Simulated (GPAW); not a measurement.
Crystal: Sn.

```
CELL_PARAMETERS angstrom
-2.94014 2.94014 1.59930
2.94014 -2.94014 1.59930
2.94014 2.94014 -1.59930
ATOMIC_POSITIONS crystal
Sn 0.00000 0.00000 0.00000
Sn 0.75000 0.25000 0.50000
```

```yaml
Program: GPAW 26.7.0
Task: relaxation of cell and atoms
Functional: PBEsol
Dispersion: D3
Potentials_or_basis: PAW data sets generated in the run's folder for this functional
Cutoff: 600 eV
Basis: pw
k_mesh: 7 × 7 × 7
Occupations: fermi-dirac, width 0.05 eV
Spin: no spin polarisation
```

At the start: pressure -2.6 GPa; volume 27.65 Å³/atom.

Problem. How do energy, volume and symmetry change on relaxing?

Solution. Over 6 steps the energy falls by 11.2 meV/atom and the volume is 26.33 Å³/atom (-4.8 %); space group I4_1/amd (No. 141, to 0.05 Å).

The path:
```csv
step,energy change (eV),largest force (eV/Å),pressure (GPa),volume (Å³)
1,0.0000,0.0000,-2.57,55.30
2,-0.0076,0.0000,-2.12,54.78
3,-0.0223,0.0000,0.16,52.50
4,-0.0223,0.0000,0.00,52.65
5,-0.0224,0.0000,-0.01,52.65
6,-0.0224,0.0000,0.00,52.65
```

Final structure:
```xyz
2
Lattice="-2.8859 2.8859 1.5806 2.8859 -2.8859 1.5806 2.8859 2.8859 -1.5806" Properties=species:S:1:pos:R:3 pbc="T T T"
Sn    0.0000    0.0000    0.0000
Sn    0.0000    2.8859    0.7903
```

Caveat: the real-space grid changes only in steps as the cell moves; pairwise dispersion overbinds metals, which lowers pressure and volume.

Run time: the PBEsol+D3 cell relaxation behind this (2 atoms in its input) took 4.6 min on one thread of AMD EPYC 7571. The host was shared with other jobs, which can slow a run.
